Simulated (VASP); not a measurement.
# MgB4 (Pnma) in VASP: single point with PBE

Aim: the single point of MgB4 with PBE.

Program: VASP 6.6.1. These are calculated values, not measurements. Logs are shortened: lines on timing, memory, paths and dates and some standing lists are left out, and cuts for length are marked.

### Step 1. Starting point

Symmetry: Pnma, No. 62, orthorhombic system. Conventional cell: a = 5.469 Å, b = 4.378 Å, c = 7.413 Å, α = 90.00°, β = 90.00°, γ = 90.00°. Mg (site symmetry m) is surrounded by 9 B at 2.37 to 2.67 Å. Around B (site symmetry m) lie 4 B at 1.70 to 1.81 Å. B (site symmetry m) is surrounded by 6 B at 1.75 to 1.82 Å. B (site symmetry 1) is surrounded by 5 B at 1.68 to 1.82 Å.

The cell comes from a database or a generator and needn't be the stable form of this composition.

### Step 2. Single point, PBE

INCAR reads:

```
SYSTEM = MgB4
PREC = Accurate
ENCUT = 520
EDIFF = 1E-6
ISMEAR = 0
SIGMA = 0.1
LREAL = Auto
LASPH = .True.
NELM = 100
ALGO = Fast
ISIF = 2
LWAVE = .False.
LCHARG = .True.
GGA = PE
LELF = .True.
LVHAR = .True.
NBANDS = 44
```

KPOINTS reads:

```
regular mesh
0
Gamma
  4 4 4
  0 0 0
```

POSCAR reads:

```
MgB4
1.0
    5.4694776500      0.0000000000      0.0000000000
    0.0000000000      4.3781538000      0.0000000000
    0.0000000000      0.0000000000      7.4129691100
Mg B
4 16
Direct
    0.4537971600      0.7500000000      0.6390715800
    0.5462028400      0.2500000000      0.3609284200
    0.9537971600      0.7500000000      0.8609284200
    0.0462028400      0.2500000000      0.1390715800
    0.7783732400      0.7500000000      0.1527098900
    0.2216267400      0.2500000000      0.8472901000
    0.2783732400      0.7500000000      0.3472901000
    0.7216267600      0.2500000000      0.6527099000
    0.9469066300      0.7500000000      0.3525976800
    0.0530934000      0.2500000000      0.6474023500
    0.4469066000      0.7500000000      0.1474023200
    0.5530933700      0.2500000000      0.8525976500
    0.3669014000      0.9420008100      0.9371572700
    0.6330986000      0.4420008100      0.0628427400
    0.8669014000      0.5579991900      0.5628427300
    0.1330986200      0.0579991800      0.4371572700
    0.6330986000      0.0579991800      0.0628427400
    0.3669014000      0.5579991900      0.9371572700
    0.1330986200      0.4420008100      0.4371572700
    0.8669014000      0.9420008100      0.5628427300
```

Potentials or basis: VASP PAW PBE potentials, release 64 (Mg, B).

Command:

```bash
cat potpaw_PBE.64/Mg/POTCAR potpaw_PBE.64/B/POTCAR > POTCAR
mpirun -np 1 vasp_std > vasp.out
```

OUTCAR:

```text
SYSTEM = MgB4
   PREC = Accurate
   ENCUT = 520
   EDIFF = 1E-6
   ISMEAR = 0
   LREAL = Auto
   LASPH = .True.
   NELM = 100
   ISIF = 2
   GGA = PE

 ion  position               nearest neighbor table
   1  0.454  0.750  0.639-   7 2.37  13 2.41  18 2.41  15 2.48  20 2.48   8 2.64   8 2.64  16 2.67
                            19 2.67  12 2.76  12 2.76   2 3.05   2 3.05   3 3.19   3 3.19
   2  0.546  0.250  0.361-   8 2.37  14 2.41  17 2.41  19 2.48  16 2.48   7 2.64   7 2.64  20 2.67
                            15 2.67  11 2.76  11 2.76   1 3.05   1 3.05   4 3.19   4 3.19
   3  0.954  0.750  0.861-   5 2.37  15 2.41  20 2.41  18 2.48  13 2.48   6 2.64   6 2.64  17 2.67
                            14 2.67  10 2.76  10 2.76   4 3.05   4 3.05   1 3.19   1 3.19
   4  0.046  0.250  0.139-   6 2.37  19 2.41  16 2.41  14 2.48  17 2.48   5 2.64   5 2.64  13 2.67
                            18 2.67   9 2.76   9 2.76   3 3.05   3 3.05   2 3.19   2 3.19
   5  0.778  0.750  0.153-  17 1.70  14 1.70   9 1.75  11 1.81   3 2.37   4 2.64   4 2.64
   6  0.222  0.250  0.847-  13 1.70  18 1.70  10 1.75  12 1.81   4 2.37   3 2.64   3 2.64
   7  0.278  0.750  0.347-  16 1.70  19 1.70  11 1.75   9 1.81   1 2.37   2 2.64   2 2.64
   8  0.722  0.250  0.653-  15 1.70  20 1.70  12 1.75  10 1.81   2 2.37   1 2.64   1 2.64
   9  0.947  0.750  0.353-   5 1.75  16 1.80  19 1.80   7 1.81  15 1.82  20 1.82   4 2.76   4 2.76

  10  0.053  0.250  0.647-   6 1.75  15 1.80  20 1.80   8 1.81  19 1.82  16 1.82   3 2.76   3 2.76

  11  0.447  0.750  0.147-   7 1.75  17 1.80  14 1.80   5 1.81  13 1.82  18 1.82   2 2.76   2 2.76

  12  0.553  0.250  0.853-   8 1.75  13 1.80  18 1.80   6 1.81  14 1.82  17 1.82   1 2.76   1 2.76

  13  0.367  0.942  0.937-  18 1.68   6 1.70  17 1.80  12 1.80  11 1.82   1 2.41   3 2.48   4 2.67

  14  0.633  0.442  0.063-  17 1.68   5 1.70  18 1.80  11 1.80  12 1.82   2 2.41   4 2.48   3 2.67

  15  0.867  0.558  0.563-  20 1.68   8 1.70  19 1.80  10 1.80   9 1.82   3 2.41   1 2.48   2 2.67

  16  0.133  0.058  0.437-  19 1.68   7 1.70  20 1.80   9 1.80  10 1.82   4 2.41   2 2.48   1 2.67

  17  0.633  0.058  0.063-  14 1.68   5 1.70  13 1.80  11 1.80  12 1.82   2 2.41   4 2.48   3 2.67

  18  0.367  0.558  0.937-  13 1.68   6 1.70  14 1.80  12 1.80  11 1.82   1 2.41   3 2.48   4 2.67

  19  0.133  0.442  0.437-  16 1.68   7 1.70  15 1.80   9 1.80  10 1.82   4 2.41   2 2.48   1 2.67

  20  0.867  0.942  0.563-  15 1.68   8 1.70  16 1.80  10 1.80   9 1.82   3 2.41   1 2.48   2 2.67

  LATTYP: Found a simple orthorhombic cell.
 ALAT       =     4.3781538000
 B/A-ratio  =     1.2492657636
 C/A-ratio  =     1.6931723847

  Lattice vectors:

 A1 = (   0.0000000000,  -4.3781538000,   0.0000000000)
 A2 = (   5.4694776500,   0.0000000000,   0.0000000000)
 A3 = (   0.0000000000,   0.0000000000,   7.4129691100)

Analysis of symmetry for initial positions (statically):
=====================================================================
 Subroutine PRICEL returns:
 Original cell was already a primitive cell.

 Routine SETGRP: Setting up the symmetry group for a
 simple orthorhombic supercell.

 Subroutine GETGRP returns: Found  8 space group operations
 (whereof  2 operations were pure point group operations)
 out of a pool of  8 trial point group operations.

The static configuration has the point symmetry S_2 .
 The point group associated with its full space group is D_2h.

Analysis of symmetry for dynamics (positions and initial velocities):
=====================================================================
 Subroutine PRICEL returns:
 Original cell was already a primitive cell.

 Routine SETGRP: Setting up the symmetry group for a
 simple orthorhombic supercell.

 Subroutine GETGRP returns: Found  8 space group operations
 (whereof  2 operations were pure point group operations)
 out of a pool of  8 trial point group operations.

The dynamic configuration has the point symmetry S_2 .
 The point group associated with its full space group is D_2h.

 Subroutine INISYM returns: Found  8 space group operations
 (whereof  2 operations are pure point group operations),
 and found     1 'primitive' translations

----------------------------------------------------------------------------------------

                                     Primitive cell

  volume of cell :     177.5125

  direct lattice vectors                    reciprocal lattice vectors
     5.469477650  0.000000000  0.000000000     0.182832816  0.000000000  0.000000000
     0.000000000  4.378153800  0.000000000     0.000000000  0.228406777  0.000000000
     0.000000000  0.000000000  7.412969110     0.000000000  0.000000000  0.134898714

  length of vectors
     5.469477650  4.378153800  7.412969110     0.182832816  0.228406777  0.134898714

  position of ions in fractional coordinates (direct lattice)
     0.453797160  0.750000000  0.639071580
     0.546202840  0.250000000  0.360928420
     0.953797160  0.750000000  0.860928420
     0.046202840  0.250000000  0.139071580
     0.778373240  0.750000000  0.152709890
     0.221626740  0.250000000  0.847290100
[... 12 lines left out ...]
     0.133098620  0.442000810  0.437157270
     0.866901400  0.942000810  0.562842730

  ion indices of the primitive-cell ions
   primitive index   ion index
                 1           1
                 2           2
                 3           3
                 4           4
                 5           5
                 6           6
[... 12 lines left out ...]
                19          19
                20          20

----------------------------------------------------------------------------------------

 KPOINTS: regular mesh

Automatic generation of k-mesh.
 Grid dimensions read from file:
 generate k-points for:    4    4    4

 Generating k-lattice:

  Cartesian coordinates                     Fractional coordinates (reciprocal lattice)
     0.045708204  0.000000000  0.000000000     0.250000000  0.000000000  0.000000000
     0.000000000  0.057101694  0.000000000     0.000000000  0.250000000  0.000000000
     0.000000000  0.000000000  0.033724679     0.000000000  0.000000000  0.250000000

  Length of vectors
     0.045708204  0.057101694  0.033724679

  Shift w.r.t. Gamma in fractional coordinates (k-lattice)
     0.000000000  0.000000000  0.000000000

 Subroutine IBZKPT returns following result:
 ===========================================

 Found     27 irreducible k-points:

 Following reciprocal coordinates:
            Coordinates               Weight
  0.000000  0.000000  0.000000      1.000000
  0.250000  0.000000  0.000000      2.000000
  0.500000  0.000000  0.000000      1.000000
  0.000000  0.250000  0.000000      2.000000
  0.250000  0.250000  0.000000      4.000000
  0.500000  0.250000  0.000000      2.000000
[... 16 lines left out ...]
  0.250000  0.250000  0.500000      4.000000
  0.500000  0.250000  0.500000      2.000000
 [... further k-points ...]
   k-points           NKPTS =     27   k-points in BZ     NKDIM =     27   number of bands    NBANDS=     44
   number of dos      NEDOS =    301   number of ions     NIONS =     20
   total plane-waves  NPLWV =  84672
   dimension x,y,z NGX =    42 NGY =   36 NGZ =   56
   dimension x,y,z NGXF=    84 NGYF=   72 NGZF=  112
   ions per type =               4  16
   NGX,Y,Z   is equivalent  to a cutoff of  12.77, 13.67, 12.56 a.u.
   NGXF,Y,Z  is equivalent  to a cutoff of  25.53, 27.34, 25.12 a.u.
 SYSTEM =  MgB4
   PREC   = accura    normal or accurate (medium, high low for compatibility)
   ISTART =      0    job   : 0-new  1-cont  2-samecut
   ICHARG =      2    charge: 1-file 2-atom 10-const
   ISPIN  =      1    spin polarized calculation?
   LNONCOLLINEAR =      F non collinear calculations
   LSORBIT =      F    spin-orbit coupling
   LASPH  =      T    aspherical Exc in radial PAW
   ENCUT  =  520.0 eV  38.22 Ry    6.18 a.u.  10.17  8.14 13.78*2*pi/ulx,y,z
   NELM   =    100;   NELMIN=  2; NELMDL= -5     # of ELM steps
   EDIFF  = 0.1E-05   stopping-criterion for ELM
   LREAL  =      T    real-space projection
   EDIFFG = 0.1E-04   stopping-criterion for IOM
   NSW    =      0    number of steps for IOM
   IBRION =     -1    ionic relax: 0-MD 1-quasi-New 2-CG
   NFREE  =      0    steps in history (QN), initial steepest desc. (CG)
   ISIF   =      2    stress and relaxation
   ISYM   =      2    0-nonsym 1-usesym 2-fastsym
   POTIM  = 0.5000    time-step for ionic-motion
   TEBEG  =    0.0;   TEEND  =   0.0 temperature during run
   PSTRESS=    0.0 pullay stress
   NELECT =      56.0000    total number of electrons
   NUPDOWN=      -1.0000    fix difference up-down
   EMIN   =  10.00;   EMAX   =-10.00  energy-range for DOS
   EFERMI =   0.00;   METHOD = LEGACY
   ISMEAR =     0;   SIGMA  =   0.10  broadening in eV -4-tet -1-fermi 0-gaus
   EFERMI_NEDOS =   21; number of points for ismear=-14 and -15
   IALGO  =     68    algorithm
   IMIX   =      4    mixing-type and parameters
     AMIX     =   0.40;   BMIX     =  1.00
     AMIX_MAG =   1.60;   BMIX_MAG =  1.00
  volume/ion in A,a.u.               =       8.88        59.90
  Fermi-wavevector in a.u.,A,eV,Ry     =   1.114451  2.106008 16.898464  1.242002
  Thomas-Fermi vector in A             =   2.251047
   LORBIT       =      0    0 simple, 1 ext, 2 COOP (PROOUT), +10 PAW based schemes
   GGA     = PE    functional components
   LHFCALC =     F    Hartree Fock is set to
   AEXX    =    0.0000 exact exchange contribution
   IVDW    =     0    specifies the selected vdW correction
   LEPSILON=     F    determine dielectric tensor
   LRPA    =     F    only Hartree local field effects (RPA)
 non-spin polarized calculation
 RMM-DIIS sequential band-by-band and
 Gauss-broadening in eV      SIGMA  =   0.10
  energy-cutoff  :      520.00
  volume of cell :      177.51
 maximum number of plane-waves:      4808
 NGX is ok and might be reduce to    42
   NGX = 21   NGY = 17   NGZ = 27

 number of electron      56.0000000 magnetization

 Free energy of the ion-electron system (eV)
  ---------------------------------------------------
  ext. energy  EPLUGINS =         0.00000000
  ---------------------------------------------------
  free energy    TOTEN  =      -116.14175472 eV

  energy without entropy =     -116.14169244  energy(sigma->0) =     -116.14172358

 E-fermi :   6.5101     XC(G=0): -10.9556

 val. band max:        6.3250300053   @ k =   0.0000   0.0000   0.0000
 cond. band min:       6.7295685018   @ k =   0.2500   0.0000   0.5000
 fundamental gap:      0.4045384966
 Fermi energy:         6.5101012733

 k-point     1 :       0.0000    0.0000    0.0000
  band No.  band energies     occupation
      1      -9.0745      2.00000
      2      -8.3050      2.00000
      3      -6.1731      2.00000
      4      -4.8951      2.00000
      5      -3.7122      2.00000
      6      -3.2359      2.00000
[... 32 lines left out ...]
     39      11.4837      0.00000
     40      11.4958      0.00000

 k-point     2 :       0.2500    0.0000    0.0000
  band No.  band energies     occupation
      1      -8.9407      2.00000
      2      -8.3762      2.00000
      3      -6.0243      2.00000
      4      -5.2222      2.00000
      5      -3.9900      2.00000
      6      -3.7254      2.00000
[... 935 lines left out ...]
     39      11.2585      0.00000
     40      11.2585      0.00000

 k-point    24 :       0.5000    0.2500    0.5000
  band No.  band energies     occupation
      1      -8.2648      2.00000
      2      -8.2648      2.00000
      3      -6.0790      2.00000
      4      -6.0790      2.00000
      5      -4.6131      2.00000
      6      -4.6131      2.00000
[... 32 lines left out ...]
     39      11.4136      0.00000
     40      11.4137      0.00000

 [... further k-points ...]

 [bands above 40 left out]

------------------------ aborting loop because EDIFF is reached ----------------------------------------

  FORCE on cell =-STRESS in cart. coord.  units (eV):
  Direction    XX          YY          ZZ          XY          YZ          ZX
  --------------------------------------------------------------------------------------
  -------------------------------------------------------------------------------------
  Total        0.9609601      2.3720516      0.7231733     -0.0000000      0.0000000      0.0000000
  in kB        8.6733505     21.4094571      6.5271551     -0.0000000      0.0000000      0.0000000
  external PRESSURE =      12.2033209 kB  Pullay stress =       0.0000000 kB

 VOLUME and BASIS-vectors are now :
 -----------------------------------------------------------------------------
  energy-cutoff  :      520.00
  volume of cell :      177.51
      direct lattice vectors                 reciprocal lattice vectors
     5.469477650  0.000000000  0.000000000     0.182832816  0.000000000  0.000000000
     0.000000000  4.378153800  0.000000000     0.000000000  0.228406777  0.000000000
     0.000000000  0.000000000  7.412969110     0.000000000  0.000000000  0.134898714

 POSITION                                       TOTAL-FORCE (eV/Angst)
 -----------------------------------------------------------------------------------
      2.48203      3.28362      4.73742         0.004334      0.000000     -0.050437
      2.98744      1.09454      2.67555        -0.004334      0.000000      0.050437
      5.21677      3.28362      6.38204         0.004334      0.000000      0.050437
      0.25271      1.09454      1.03093        -0.004334      0.000000     -0.050437
      4.25730      3.28362      1.13203         0.050404      0.000000      0.076863
      1.21218      1.09454      6.28094        -0.050404      0.000000     -0.076863
[... 12 lines left out ...]
      0.72798      1.93515      3.24063        -0.019009      0.014004      0.025945
      4.74150      4.12422      4.17234         0.019009      0.014004     -0.025945
 -----------------------------------------------------------------------------------
    total drift:                               -0.000006      0.000003     -0.000017

  FREE ENERGIE OF THE ION-ELECTRON SYSTEM (eV)
  ---------------------------------------------------
  free  energy   TOTEN  =      -116.1417547209 eV

  energy  without entropy=     -116.1416924436  energy(sigma->0) =     -116.14172358
```

Run time: 6.5 min. Hardware: 1 thread of Intel Xeon Platinum 8488C (Sapphire Rapids), shared host; peak memory 0.35 GiB.

What came out:

| Item | Value |
| --- | --- |
| Free energy | -116.1418 eV |
| Pressure | 1.2 GPa |
| Largest force | 0.092 eV/Å |
| Band gap on the k mesh | 0.40 eV, indirect (least direct gap 0.80 eV) |

Forces in eV/Å, atoms in the order of the input:
```
Mg   0.004  0.000 -0.050
Mg  -0.004  0.000  0.050
Mg   0.004  0.000  0.050
Mg  -0.004  0.000 -0.050
B    0.050  0.000  0.077
B   -0.050  0.000 -0.077
B    0.050  0.000 -0.077
B   -0.050  0.000  0.077
B    0.011  0.000  0.033
B   -0.011  0.000 -0.033
B    0.011  0.000 -0.033
B   -0.011  0.000  0.033
B    0.019  0.014  0.026
B   -0.019  0.014 -0.026
B    0.019 -0.014 -0.026
B   -0.019 -0.014  0.026
B   -0.019 -0.014 -0.026
B    0.019 -0.014  0.026
B   -0.019  0.014  0.026
B    0.019  0.014 -0.026
```

A k mesh can miss the band edges. As with any semilocal functional, this PBE gap is likely too small.
